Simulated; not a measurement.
A run of the program is set up as follows.

The input input.yaml:

```yaml
crystal:
  lattice:
    - [0.0, 2.383, 2.383]
    - [2.383, 0.0, 2.383]
    - [2.383, 2.383, 0.0]
  atoms:
    - { symbol: Lu, position: [0.0, 0.0, 0.0] }
    - { symbol: "N", position: [0.5, 0.5, 0.5] }
hamiltonian:
  xc: pbe
  pseudopotentials: { kind: paw }
kpoints:
  mp_grid: { grid: [10, 10, 10] }
scf:
  occupations: { method: gaussian, width: 0.028 }
output:
  forces: true
  stress: true
  eigenvalues: true
```

Potentials or basis: built-in PAW.

The run is started by

```bash
$ dft run input.yaml --threads 2 --pin off --max-ram 5632MiB --backend cpu --events-out ev --progress --plain --runs-dir out
```

(1) What does it give for the pressure?

Results:

(1) -0.5 GPa.

Caveat: the pressure holds a Pulay correction of +0.4 GPa for the finite cutoff.

Timing: the PBE single point behind this (2 atoms in its input) took 1.1 s of wall time on 2 threads of Arm Neoverse V1, with a peak memory of 0.3 GiB. The host was shared with other jobs. The program was a development build.
